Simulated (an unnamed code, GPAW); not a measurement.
# PtCu3: energy against volume and a worked fit

Symmetry: Pm-3m, No. 221, cubic system. Conventional cell: a = 3.710 Å, b = 3.710 Å, c = 3.710 Å, α = 90.00°, β = 90.00°, γ = 90.00°. Pt (site symmetry m-3m) is surrounded by 12 Cu at 2.62 Å. Around Cu (site symmetry 4/mmm) lie 4 Pt at 2.62 Å and 8 Cu at 2.62 Å.

The cell was scaled at fixed shape and fractions and run with GPAW, PAW data sets generated for this functional, cutoff 600 eV; PBEsol, k mesh 7 × 7 × 7 on the cell of 4 atoms, fermi-dirac occupations of 0.05 eV, no spin polarisation, no spin-orbit coupling. Energies are those that the program minimises, any entropy of the smearing included. For a metal such a mesh isn't converged to the digits shown.

```tsv
V (Å³/atom)	energy over the lowest row (meV/atom)
12.0002	10.58
12.2556	1.81
12.5109	0.00
12.7662	?
13.0215	14.10
13.2769	28.59
13.5322	47.26
```

**Question.** Fit the third-order Birch-Murnaghan form, give V0, B0 and B′, and predict the energy left open.

**Answer.** With y = (V0/V)^(2/3), E = E0 + (9 V0 B0/16) [(y - 1)³ B′ + (y - 1)² (6 - 4y)]. Least squares through the rows shown give V0 = 12.4533 Å³/atom, E0 = -0.15 meV, B0 = 193.2 GPa (1 eV/Å³ = 160.218 GPa) and B′ = 5.24, with a largest miss of 0.01 meV. At V = 12.7662 the form with these constants gives 4.35 meV; the run gave 4.34 meV an atom. Other set-ups at this level, from all their volumes (Å³/atom, GPa): unnamed code, all-electron LAPW, scalar-relativistic: V0 12.343, B0 197.7.

Wall times with 4 atoms in the input: PBEsol equation of state in the unnamed code, 2.1 min on 2 threads of Intel Xeon Platinum 8375C (Ice Lake). The times give a sense of scale. The hosts were shared with other jobs. The unnamed code was a development build.
